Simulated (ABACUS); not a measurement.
# PbSe (Clausthalite) (Fm-3m) in ABACUS: a series of runs

One crystal, PbSe (Clausthalite), is run at these levels: PBE; tasks: equation of state.

All numbers are computed with ABACUS 3.10.1; they aren't measurements. Logs are shortened: lines on timing, memory, paths and dates and some standing lists are left out, and cuts for length are marked.

## 1. The structure

Symmetry: Fm-3m, No. 225, cubic system. Conventional cell: a = 6.121 Å, b = 6.121 Å, c = 6.121 Å, α = 90.00°, β = 90.00°, γ = 90.00°. Pb (site symmetry m-3m) has 6 Se at 3.06 Å as nearest neighbours. Se (site symmetry m-3m) is surrounded by 6 Pb at 3.06 Å.

## 2. Equation of state, PBE, 26.95 Å³/atom (volume scaled by 0.94)

Contents of INPUT:

```
INPUT_PARAMETERS
suffix              PbSe
calculation         scf
basis_type          lcao
pseudo_dir          ./
orbital_dir         ./
symmetry            1
dft_functional      pbe
ecutwfc             100
pseudo_rcut         10
nspin               1
nbands              19
ks_solver           genelpa
smearing_method     fd
smearing_sigma      0.00367493
scf_thr             1e-07
scf_nmax            100
mixing_type         broyden
mixing_beta         0.7
cal_force           1
cal_stress          1
out_mul             1
```

Contents of STRU:

```
ATOMIC_SPECIES
Pb 207.2000 Pb.upf
Se 78.9710 Se.upf

NUMERICAL_ORBITAL
Pb_confined-atom_8au_2s2p2d.orb
Se_confined-atom_7au_2s2p2d.orb

LATTICE_CONSTANT
1.8897261246

LATTICE_VECTORS
0.0000000000 2.9981702236 2.9981702236
2.9981702236 0.0000000000 2.9981702236
2.9981702236 2.9981702236 0.0000000000

ATOMIC_POSITIONS
Direct

Pb
0.0
1
0.0000000000 0.0000000000 0.0000000000 1 1 1

Se
0.0
1
0.5000000000 0.5000000000 0.5000000000 1 1 1
```

Contents of KPT:

```
K_POINTS
0
Gamma
8 8 8 0 0 0
```

Potentials or basis: PseudoDojo NC SR 0.4.1 PBE standard, DZP LCAO (the cutoffs set its grid).

The run is started by

```sh
$ OMP_NUM_THREADS=1 mpirun -np 4 abacus > log
```

running log:

```text
ABACUS v3.10.1

               Atomic-orbital Based Ab-initio Computation at UStc

 ------------------------------------------------------------------------------------

 READING GENERAL INFORMATION
                           global_out_dir = OUT.PbSe/
                           global_in_card = INPUT
                               pseudo_dir = ./
                              orbital_dir = ./
                                    DSIZE = 4
                                    GSIZE = 1

 READING UNITCELL INFORMATION
                                    ntype = 2
                  lattice constant (Bohr) = 1.88973
              lattice constant (Angstrom) = 1

 READING ATOM TYPE 1
                               atom label = Pb
                      L=0, number of zeta = 2
                      L=1, number of zeta = 2
                      L=2, number of zeta = 2
             number of atom for this type = 1

 READING ATOM TYPE 2
                               atom label = Se
                      L=0, number of zeta = 2
                      L=1, number of zeta = 2
                      L=2, number of zeta = 2
             number of atom for this type = 1

                        TOTAL ATOM NUMBER = 2
DIRECT COORDINATES
    atom                   x                   y                   z     mag                  vx                  vy                  vz
taud_Pb1            0.0000000000        0.0000000000        0.0000000000  0.0000        0.0000000000        0.0000000000        0.0000000000
taud_Se1            0.5000000000        0.5000000000        0.5000000000  0.0000        0.0000000000        0.0000000000        0.0000000000

                          Volume (Bohr^3) = 363.744
                             Volume (A^3) = 53.9012

 Lattice vectors: (Cartesian coordinate: in unit of a_0)
                   +0            +2.99817            +2.99817
             +2.99817                  +0            +2.99817
             +2.99817            +2.99817                  +0
 Reciprocal vectors: (Cartesian coordinate: in unit of 2 pi/a_0)
            -0.166768           +0.166768           +0.166768
            +0.166768           -0.166768           +0.166768
            +0.166768           +0.166768           -0.166768
 The esolver type has been set to : ksdft_lcao

                PAO radial cut off (Bohr) = 10

 Read in pseudopotential file is Pb.upf
                     pseudopotential type = NC
          exchange-correlation functional = PBE
                 nonlocal core correction = 1
                        valence electrons = 14
                                     lmax = 2
                           number of zeta = 3
                     number of projectors = 6
                           L of projector = 0
[... 5 lines left out ...]
                PAO radial cut off (Bohr) = 10

 Read in pseudopotential file is Se.upf
                     pseudopotential type = NC
          exchange-correlation functional = PBE
                 nonlocal core correction = 1
                        valence electrons = 16
                                     lmax = 2
                           number of zeta = 3
                     number of projectors = 6
                           L of projector = 0
                           L of projector = 0
                           L of projector = 1
                           L of projector = 1
                           L of projector = 2
                           L of projector = 2
     initial pseudo atomic orbital number = 18

 SETUP THE ELECTRONS NUMBER
            electron number of element Pb = 14
      total electron number of element Pb = 14
            electron number of element Se = 16
      total electron number of element Se = 16
            AUTOSET number of electrons:  = 30
                           occupied bands = 15
                                   NLOCAL = 36
                                   NBANDS = 19
                                   NBANDS = 19
                                   NLOCAL = 36

%%%%%%%%%%%%%%%%%%%%%%%%%%%%%%%%%%%%%%%%%%%%%%%%%%%%%%%%%%%%%%%%%%%%%%%%%%%%%%%%%%%%%%%%%%%%%%%%%%%%%%%%%%
 Warning: the number of valence electrons in pseudopotential > 4 for Pb: [Xe] 4f14 5d10 6s2 6p2
 Warning: the number of valence electrons in pseudopotential > 6 for Se: [Ar] 3d10 4s2 4p4
 Pseudopotentials with additional electrons can yield (more) accurate outcomes, but may be less efficient.
 If you're confident that your chosen pseudopotential is appropriate, you can safely ignore this warning.
%%%%%%%%%%%%%%%%%%%%%%%%%%%%%%%%%%%%%%%%%%%%%%%%%%%%%%%%%%%%%%%%%%%%%%%%%%%%%%%%%%%%%%%%%%%%%%%%%%%%%%%%%%

 SETUP THE PLANE WAVE BASIS
 energy cutoff for charge/potential (unit:Ry) = 400
            fft grid for charge/potential = [ 54, 54, 54 ]
                        fft grid division = [ 2, 2, 2 ]
        big fft grid for charge/potential = [ 27, 27, 27 ]
                                     nbxx = 5103
[... 85 lines left out ...]

           k-point number in this process = 29
       minimum distributed K point number = 29
[... stars of the k points ...]

[... K-POINTS CARTESIAN COORDINATES: 29 rows ...]

[... K-POINTS DIRECT COORDINATES: 29 rows ...]

 SETUP PLANE WAVES FOR WAVE FUNCTIONS
     energy cutoff for wavefunc (unit:Ry) = 100
              fft grid for wave functions = [ 54, 54, 54 ]
                    number of plane waves = 7727
                         number of sticks = 511

 PARALLEL PW FOR WAVE FUNCTIONS
     PROC   COLUMNS(POT)             PW
        1            128           1931
        2            128           1933
        3            128           1933
        4            127           1930
 --------------- sum -------------------
        4            511           7727

 SET NONLOCAL PSEUDOPOTENTIAL PROJECTORS
 SET NONLOCAL PSEUDOPOTENTIAL PROJECTORS
 max number of nonlocal projetors among all species is 6

 -------------------------------------------
 SELF-CONSISTENT
 -------------------------------------------

 SETUP SEARCHING RADIUS FOR PROGRAM TO SEARCH ADJACENT ATOMS
                  longest orb rcut (Bohr) = 8
   longest nonlocal projector rcut (Bohr) = 2.46
                     search radius (Bohr) = 20.9
              searching radius is (Bohr)) = 20.9
         searching radius unit is (Bohr)) = 1.89
                         PeriodicBoundary = 1
                        Radius(unit:lat0) = 11.1
                                   glayer = [ 5, 5, 5 ]
                             glayer_minus = [ 4, 4, 4 ]

Find the coordinate range of the input atom(unit:lat0).
                                  min_tau = [ -24, -24, -24 ]
                                  max_tau = [ 27, 27, 27 ]
                                BoxNumber = [ 9, 9, 9 ]

 SETUP EXTENDED REAL SPACE GRID FOR GRID INTEGRATION
                          real space grid = [ 54, 54, 54 ]
                 big cell numbers in grid = [ 27, 27, 27 ]
             meshcell numbers in big cell = [ 2, 2, 2 ]
                        extended fft grid = [ 34, 34, 34 ]
                dimension of extened grid = [ 96, 96, 96 ]
                            UnitCellTotal = 125
              Atom number in sub-FFT-grid = 2
    Local orbitals number in sub-FFT-grid = 36
                                ParaV.nnr = 19602
                                 init_chg = atomic

 LCAO ALGORITHM --------------- ION=   1  ELEC=   1--------------------------------

 Density error is 0.0378296383622
----------------------------------------------------------
     Energy           Rydberg                 eV
----------------------------------------------------------
 E_KohnSham     -383.2785058505      -5214.7716004926
 E_Harris       -381.2988749617      -5187.8373404686
 E_Fermi        0.7794997861         10.6056386808
----------------------------------------------------------
[... 78 lines left out ...]
 LCAO ALGORITHM --------------- ION=   1  ELEC=   9--------------------------------

 Density error is 1.19929392629e-08
----------------------------------------------------------
     Energy           Rydberg                 eV
----------------------------------------------------------
 E_KohnSham     -383.2976991127      -5215.0327382225
 E_KS(sigma->0) -383.2976892728      -5215.0326043442
 E_Harris       -383.2976996182      -5215.0327450998
 E_band         -28.2998757843       -385.0395633593
 E_one_elec     -166.2003441128      -2261.2716894952
 E_Hartree      97.3702992748        1324.7908861031
 E_xc           -88.4983209100       -1204.0814278092
 E_Ewald        -225.9693136849      -3074.4702392647
 E_entropy(-TS) -0.0000196797        -0.0002677566
 E_descf        0.0000000000         0.0000000000
 E_exx          0.0000000000         0.0000000000
 E_Fermi        0.7953824543         10.8217334675
----------------------------------------------------------

 charge density convergence is achieved
 final etot is -5215.0327382 eV
 EFERMI = 10.821733468 eV

 STATE ENERGY(eV) AND OCCUPATIONS    NSPIN == 1
 1/29 kpoint (Cartesian) = 0.0000 0.0000 0.0000 (1540 pws)
       1       -36.8776     0.00390625
       2       -36.8776     0.00390625
       3       -36.8712     0.00390625
       4       -36.8712     0.00390625
       5       -36.8712     0.00390625
       6       -6.39193     0.00390625
[... 11 lines left out ...]
      18        15.5079    7.73135e-44
      19        17.0434    3.55388e-57
[... 88 lines left out ...]
       3       -36.8712      0.0234375
       4       -36.8712      0.0234375
       5       -36.8712      0.0234375
       6       -6.40560      0.0234375
[... 11 lines left out ...]
      18        15.3550    9.86369e-42
      19        16.5318    5.93087e-52

[... levels at 23 further k points ...]

 correction force for each atom along direction 1 is -7.79352e-15
 correction force for each atom along direction 2 is 1.07596e-13
 correction force for each atom along direction 3 is -6.39387e-14
------------------------------------------------------------------------------------------
 TOTAL-FORCE (eV/Angstrom)
------------------------------------------------------------------------------------------
                       Pb1         0.0000000000         0.0000000000         0.0000000000
                       Se1         0.0000000000         0.0000000000         0.0000000000
------------------------------------------------------------------------------------------

----------------------------------------------------------------
 TOTAL-STRESS (KBAR)
----------------------------------------------------------------
        75.1061885417        -0.0000000000        -0.0000000000
        -0.0000000000        75.1061885417         0.0000000000
        -0.0000000000         0.0000000000        75.1061885417
----------------------------------------------------------------
 TOTAL-PRESSURE: 75.106189 KBAR

 --------------------------------------------
 !FINAL_ETOT_IS -5215.0327382225104884 eV
 --------------------------------------------
```

Run time: 4.2 s. Hardware: 4 MPI ranks of AMD EPYC 9B14 (Zen 4), shared host; peak memory 0.44 GiB.

What came out:

| Item | Value |
| --- | --- |
| Free energy | -5215.0327 eV |
| Pressure | 7.5 GPa |
| Band gap on the k mesh | 0.32 eV, direct |
| Mulliken charges | Pb +0.33; Se -0.33 e |

Caveat: the atomic orbitals were generated for these runs and aren't a published set; Mulliken charges move with the basis; spin-orbit coupling is left out, which as a rule narrows the gap of such compounds by several tenths of an eV; the basis of atomic orbitals isn't converged, which shifts pressures, moduli and gaps.

## 3. Equation of state, PBE, 27.52 Å³/atom (volume scaled by 0.96)

INPUT is that of step 2.

Edit STRU of step 2 so:

```diff
@@ -12,5 +12,5 @@
 LATTICE_VECTORS
-0.0000000000 2.9981702236 2.9981702236
-2.9981702236 0.0000000000 2.9981702236
-2.9981702236 2.9981702236 0.0000000000
+0.0000000000 3.0192847941 3.0192847941
+3.0192847941 0.0000000000 3.0192847941
+3.0192847941 3.0192847941 0.0000000000
```

KPT is that of step 2.

Potentials or basis: PseudoDojo NC SR 0.4.1 PBE standard, DZP LCAO (the cutoffs set its grid).

The run is started by

```sh
$ OMP_NUM_THREADS=1 mpirun -np 4 abacus > log
```

It took 4.2 s on 4 MPI ranks of AMD EPYC 9B14 (Zen 4), shared host; peak memory 0.44 GiB.

It converged, with:

```yaml
Free_energy: -5215.0809 eV
Pressure: 6.0 GPa
Band_gap_on_the_k_mesh: 0.38 eV, direct
Mulliken_charges: Pb +0.36; Se -0.36 e
```

Caveat: the atomic orbitals were generated for these runs and aren't a published set; Mulliken charges move with the basis; spin-orbit coupling is left out, which as a rule narrows the gap of such compounds by several tenths of an eV; the basis of atomic orbitals isn't converged, which shifts pressures, moduli and gaps.

## 4. Equation of state, PBE, 28.10 Å³/atom (volume scaled by 0.98)

INPUT is that of step 3.

Edit STRU of step 3 so:

```diff
@@ -12,5 +12,5 @@
 LATTICE_VECTORS
-0.0000000000 3.0192847941 3.0192847941
-3.0192847941 0.0000000000 3.0192847941
-3.0192847941 3.0192847941 0.0000000000
+0.0000000000 3.0401081059 3.0401081059
+3.0401081059 0.0000000000 3.0401081059
+3.0401081059 3.0401081059 0.0000000000
```

KPT is that of step 3.

The run is started by

```sh
$ OMP_NUM_THREADS=1 mpirun -np 4 abacus > log
```

It took 4.2 s on 4 MPI ranks of AMD EPYC 9B14 (Zen 4), shared host; peak memory 0.44 GiB.

The run converged. Its results:

- Free energy: -5215.1189 eV
- Pressure: 4.6 GPa
- Band gap on the k mesh: 0.45 eV, direct
- Mulliken charges: Pb +0.39; Se -0.39 e

Caveat: the atomic orbitals were generated for these runs and aren't a published set; Mulliken charges move with the basis; spin-orbit coupling is left out, which as a rule narrows the gap of such compounds by several tenths of an eV; the basis of atomic orbitals isn't converged, which shifts pressures, moduli and gaps.

## 5. Equation of state, PBE, 28.67 Å³/atom

INPUT is that of step 4.

Edit STRU of step 4 so:

```diff
@@ -12,5 +12,5 @@
 LATTICE_VECTORS
-0.0000000000 3.0401081059 3.0401081059
-3.0401081059 0.0000000000 3.0401081059
-3.0401081059 3.0401081059 0.0000000000
+0.0000000000 3.0606500000 3.0606500000
+3.0606500000 0.0000000000 3.0606500000
+3.0606500000 3.0606500000 0.0000000000
```

KPT is that of step 4.

The run is started by

```sh
$ OMP_NUM_THREADS=1 mpirun -np 4 abacus > log
```

It took 3.9 s on 4 MPI ranks of AMD EPYC 9B14 (Zen 4), shared host; peak memory 0.44 GiB.

The run converged. Its results:

* Free energy: -5215.1474 eV
* Pressure: 3.4 GPa
* Band gap on the k mesh: 0.50 eV, direct
* Mulliken charges: Pb +0.42; Se -0.42 e

Caveat: the atomic orbitals were generated for these runs and aren't a published set; Mulliken charges move with the basis; spin-orbit coupling is left out, which as a rule narrows the gap of such compounds by several tenths of an eV; the basis of atomic orbitals isn't converged, which shifts pressures, moduli and gaps.

## 6. Equation of state, PBE, 29.24 Å³/atom (volume scaled by 1.02)

INPUT is that of step 5.

Edit STRU of step 5 so:

```diff
@@ -12,5 +12,5 @@
 LATTICE_VECTORS
-0.0000000000 3.0606500000 3.0606500000
-3.0606500000 0.0000000000 3.0606500000
-3.0606500000 3.0606500000 0.0000000000
+0.0000000000 3.0809197960 3.0809197960
+3.0809197960 0.0000000000 3.0809197960
+3.0809197960 3.0809197960 0.0000000000
```

KPT is that of step 5.

Potentials or basis: PseudoDojo NC SR 0.4.1 PBE standard, DZP LCAO (the cutoffs set its grid).

The run is started by

```sh
$ OMP_NUM_THREADS=1 mpirun -np 4 abacus > log
```

It took 3.8 s on 4 MPI ranks of AMD EPYC 9B14 (Zen 4), shared host; peak memory 0.44 GiB.

Results (log left out):

* Free energy: -5215.1673 eV
* Pressure: 2.2 GPa
* Band gap on the k mesh: 0.56 eV, direct
* Mulliken charges: Pb +0.44; Se -0.44 e

Caveat: the atomic orbitals were generated for these runs and aren't a published set; Mulliken charges move with the basis; spin-orbit coupling is left out, which as a rule narrows the gap of such compounds by several tenths of an eV; the basis of atomic orbitals isn't converged, which shifts pressures, moduli and gaps.

## 7. Equation of state, PBE, 29.82 Å³/atom (volume scaled by 1.04)

INPUT is that of step 6.

Edit STRU of step 6 so:

```diff
@@ -12,5 +12,5 @@
 LATTICE_VECTORS
-0.0000000000 3.0809197960 3.0809197960
-3.0809197960 0.0000000000 3.0809197960
-3.0809197960 3.0809197960 0.0000000000
+0.0000000000 3.1009263293 3.1009263293
+3.1009263293 0.0000000000 3.1009263293
+3.1009263293 3.1009263293 0.0000000000
```

KPT is that of step 6.

The run is started by

```sh
$ OMP_NUM_THREADS=1 mpirun -np 4 abacus > log
```

Wall time 3.8 s (4 MPI ranks of AMD EPYC 9B14 (Zen 4), shared host); peak memory 0.44 GiB.

The run converged. Its results:

* Free energy: -5215.1796 eV
* Pressure: 1.2 GPa
* Band gap on the k mesh: 0.61 eV, direct
* Mulliken charges: Pb +0.46; Se -0.46 e

Caveat: the atomic orbitals were generated for these runs and aren't a published set; Mulliken charges move with the basis; spin-orbit coupling is left out, which as a rule narrows the gap of such compounds by several tenths of an eV; the basis of atomic orbitals isn't converged, which shifts pressures, moduli and gaps.

## 8. Equation of state, PBE, 30.39 Å³/atom (volume scaled by 1.06)

INPUT is that of step 7.

Edit STRU of step 7 so:

```diff
@@ -12,5 +12,5 @@
 LATTICE_VECTORS
-0.0000000000 3.1009263293 3.1009263293
-3.1009263293 0.0000000000 3.1009263293
-3.1009263293 3.1009263293 0.0000000000
+0.0000000000 3.1206779849 3.1206779849
+3.1206779849 0.0000000000 3.1206779849
+3.1206779849 3.1206779849 0.0000000000
```

KPT is that of step 7.

The run is started by

```sh
$ OMP_NUM_THREADS=1 mpirun -np 4 abacus > log
```

Run time: 3.6 s. Hardware: 4 MPI ranks of AMD EPYC 9B14 (Zen 4), shared host; peak memory 0.44 GiB.

Results (log left out):

```yaml
Free_energy: -5215.1852 eV
Pressure: 0.3 GPa
Band_gap_on_the_k_mesh: 0.65 eV, direct
Mulliken_charges: Pb +0.48; Se -0.48 e
```

Caveat: the atomic orbitals were generated for these runs and aren't a published set; Mulliken charges move with the basis; spin-orbit coupling is left out, which as a rule narrows the gap of such compounds by several tenths of an eV; the basis of atomic orbitals isn't converged, which shifts pressures, moduli and gaps.

## 9. Equation of state, PBE

Potentials or basis: PseudoDojo NC SR 0.4.1 PBE standard, DZP LCAO (the cutoffs set its grid).

This step only gathers the single runs of the series.

What came out:

* Equilibrium volume: 30.60 Å³/atom (rough: see the caveat)
* Bulk modulus: 45 GPa (rough)

Energy against volume, from the lowest point:
```csv
volume (Å³/atom),energy (meV/atom)
26.951,76.21
27.524,52.12
28.097,33.15
28.671,18.88
29.244,8.93
29.818,2.78
30.391,0.00
```

Caveat: the atomic orbitals were generated for these runs and aren't a published set; the minimum lies near or beyond the end of the volumes run; the basis of atomic orbitals isn't converged, which shifts pressures, moduli and gaps. The run has no spin-orbit coupling, so splittings on Pb are missing.
